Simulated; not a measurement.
## TaSe2 under changes of volume

One of the cells (23.449 Å³/atom); the others are scaled copies at fixed shape and fractional positions:

```xyz
3
Lattice="1.7359 1.0022 6.7393 -1.7359 1.0022 6.7393 0.0000 -2.0044 6.7393" Properties=species:S:1:pos:R:3 pbc="T T T"
Ta    0.0000    0.0000   20.2165
Se    0.0000    0.0000   11.8107
Se    0.0000    0.0000   15.1409
```

Measurements of this composition are mostly on another form, of space group No. 194.

```yaml
Program: an electronic-structure code
Functional: LDA
Potentials_or_basis: built-in PAW
Cutoff: "420 eV (not typed: the program's choice for these potentials)"
k_mesh: 9 × 9 × 9
Occupations: fermi-dirac, width 0.05 eV
Spin: no spin polarisation
```

```tsv
volume (Å³/atom)	energy over the lowest point (meV/atom)	pressure (GPa)	largest force (eV/Å)
22.043	0.00	1.2	0.511
22.512	0.35	-1.3	0.184
22.981	7.48	-3.5	0.122
23.449	20.69	-5.4	0.403
23.918	39.33	-7.2	0.662
24.387	62.83	-8.8	0.902
24.856	?	?	?
```

What does the run at 24.856 Å³/atom give?

Energy over the lowest point 90.67 meV/atom; pressure -10.2 GPa; largest force 1.124 eV/Å.

Worked out: A Birch-Murnaghan fit of order 3 (a polynomial in V^(-2/3)) to the other rows has its minimum at 22.25 Å³/atom with B0 = V·E''(V) = 117 GPa and B' = 4.4 at fixed shape and positions, which overstates the stiffness. It gives 90.66 meV/atom at 24.856 Å³/atom, against the run's 90.67, and -dE/dV = -10.2 GPa, against -10.2.

Energies are extrapolated to zero smearing.

Caveats: the PAW data sets come from PBE, with cores solved anew for the run's functional, which leaves a small shift of forces and pressure; forces of over 1 eV/Å show positions far from the minimum, so gaps and moduli don't describe the material at rest (some runs).

Time and hardware: 7 timed runs behind this (LDA single point; inputs of 3 atoms) needed 5.8 to 9.9 s of wall time each (median 6.3 s), on 2 threads of AMD EPYC 7R43 (Zen 3). Launch command: `dft run input.yaml --threads 2 --pin off --max-ram 5632MiB --backend cpu --events-out ev --progress --plain --runs-dir out`. The hosts were shared with other jobs. The program was a development build.
